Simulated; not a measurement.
LuC2:

```
CELL_PARAMETERS angstrom
-1.78296 1.78296 3.02895
1.78296 -1.78296 3.02895
1.78296 1.78296 -3.02895
ATOMIC_POSITIONS crystal
Lu 0.00000 0.00000 0.00000
C 0.39206 0.39206 0.00000
C 0.60794 0.60794 0.00000
```

The cell comes from a database or a generator and needn't be the stable form of this composition.

- Program: an electronic-structure code
- Task: single point
- Functional: PBE
- Potentials or basis: all-electron LAPW, scalar-relativistic
- Cutoff: 620 eV (chosen from the basis error)
- Basis error allowed: 0.001 eV/atom
- k mesh: 10 × 10 × 10
- Occupations: fermi-dirac, width 0.05 eV
- Spin: no spin polarisation

On this cell: pressure -0.2 GPa; largest force 0.081 eV/Å; band gap on the k mesh none (metal or under the smearing width).

The same run follows on a disturbed copy (atoms moved at random, drawn with an rms of 0.05 Å):

```
Lu C
1.0
    -1.78296    1.78296    3.02895
     1.78296   -1.78296    3.02895
     1.78296    1.78296   -3.02895
Lu C
1 2
Direct
  0.99358 0.98960 0.98541
  0.38057 0.37623 0.98718
  0.59701 0.61683 0.00392
```

Problem. What changes?

Solution. The energy (extrapolated to zero smearing) moves by +15.3 meV/atom; pressure -2.2 GPa; largest force 1.705 eV/Å; band gap on the k mesh none (metal or under the smearing width).

Forces in eV/Å, atoms in the order of the input:
```
Lu   0.286 -0.022 -0.279
C    0.296 -0.069  1.678
C   -0.582  0.091 -1.399
```

Stress tensor (GPa, compression positive):
```
 0.27 -0.06  0.09
-0.06  0.45 -0.01
 0.09 -0.01 -7.18
```

Of two timed runs behind this (PBE single point; inputs of 3 atoms), the shorter needed 53 s of wall time and the longer 7.3 min, on 2 threads of Arm Neoverse V1. Launch command: `dft run input.yaml --threads 2 --pin off --max-ram 6144MiB --backend cpu --events-out ev --progress --plain --runs-dir out`. The hosts were shared, so the times are rough. The program was a development build.
